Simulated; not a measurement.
A relaxation computed with an electronic-structure code, from input to last step.

```yaml
crystal:
  lattice:
    - [3.1752555653, 0.0, 0.0]
    - [0.0, 3.8813064464, 0.0]
    - [0.0, 0.0, 6.9672276234]
  atoms:
    - { symbol: Cu, position: [0.0, 0.5, 0.4648711281] }
    - { symbol: Cu, position: [0.5, 0.0, 0.5351288719] }
    - { symbol: Te, position: [0.0, 0.0, 0.227298277] }
    - { symbol: Te, position: [0.5, 0.5, 0.772701723] }
basis:
  ecutwfc: 420
kpoints:
  mp_grid: { grid: [14, 10, 6] }
hamiltonian:
  xc: pbesol
scf:
  occupations: { method: gaussian, width: 0.1 }
output:
  forces: true
  stress: true
  eigenvalues: true
relax:
  adjacent_minimum: "off"
  f_tol: 0.01
  max_steps: 30
  cell: { stress_tol: 0.1, fix: [volume] }
```

```bash
dft run input.yaml --threads 1 --pin off --max-ram 2560MiB --backend cpu --events-out ev --progress --plain --runs-dir out
```

The calculation used an electronic-structure code, DFT PBEsol, scalar-relativistic, plane waves, PAW.

The volume is held at 0.97 times that of the relaxed cell.

Of 5 frames 4 are shown, positions in Å and forces in eV/Å; the SCF threshold varies from step to step. Steps run on the plane waves of an earlier cell, with a Pulay correction in the pressure. The basis is chosen afresh for the last frame, the zero of the energies, and at times for earlier ones too; energy and pressure can step there, also at an unchanged geometry. Where two frames share a geometry here, they differ by under 2 meV/atom and 0.3 GPa.

```xyz
4
Lattice="3.1753 0.0000 0.0000 0.0000 3.8813 0.0000 0.0000 0.0000 6.9672" Properties=species:S:1:pos:R:3:forces:R:3 pbc="T T T" step=1 free_energy_over_end_meV_per_atom=3.90 pressure_GPa=2.56
Cu    0.0000    1.9407    3.2389    0.0000    0.0000   -0.0111
Cu    1.5876    0.0000    3.7284    0.0000    0.0000    0.0111
Te    0.0000    0.0000    1.5836    0.0000    0.0000   -0.3327
Te    1.5876    1.9407    5.3836    0.0000    0.0000    0.3327
4
Lattice="3.2102 0.0000 0.0000 0.0000 3.8870 0.0000 0.0000 0.0000 6.8814" Properties=species:S:1:pos:R:3:forces:R:3 pbc="T T T" step=2 free_energy_over_end_meV_per_atom=0.84 pressure_GPa=0.39
Cu    0.0000    1.9435    3.1979    0.0000    0.0000   -0.0007
Cu    1.6051    0.0000    3.6835    0.0000    0.0000    0.0007
Te    0.0000    0.0000    1.5068    0.0000    0.0000    0.1128
Te    1.6051    1.9435    5.3746    0.0000    0.0000   -0.1128
4
Lattice="3.1961 0.0000 0.0000 0.0000 3.8999 0.0000 0.0000 0.0000 6.8887" Properties=species:S:1:pos:R:3:forces:R:3 pbc="T T T" step=3 free_energy_over_end_meV_per_atom=0.22 pressure_GPa=0.80
Cu    0.0000    1.9500    3.1986    0.0000    0.0000   -0.0103
Cu    1.5981    0.0000    3.6901    0.0000    0.0000    0.0103
Te    0.0000    0.0000    1.5204    0.0000    0.0000    0.0100
Te    1.5981    1.9500    5.3683    0.0000    0.0000   -0.0100
4
Lattice="3.1883 0.0000 0.0000 0.0000 3.9246 0.0000 0.0000 0.0000 6.8622" Properties=species:S:1:pos:R:3:forces:R:3 pbc="T T T" step=5 free_energy_over_end_meV_per_atom=0.00 pressure_GPa=0.69
Cu    0.0000    1.9623    3.1756    0.0000    0.0000    0.0056
Cu    1.5941    0.0000    3.6866    0.0000    0.0000   -0.0056
Te    0.0000    0.0000    1.5124    0.0000    0.0000   -0.0061
Te    1.5941    1.9623    5.3498    0.0000    0.0000    0.0061
```

The run took 2.9 min on 1 thread of Arm Neoverse V2, on a shared host, peak memory 0.72 GiB.

The cell holds layers, and where no dispersion correction was added their binding is poorly described.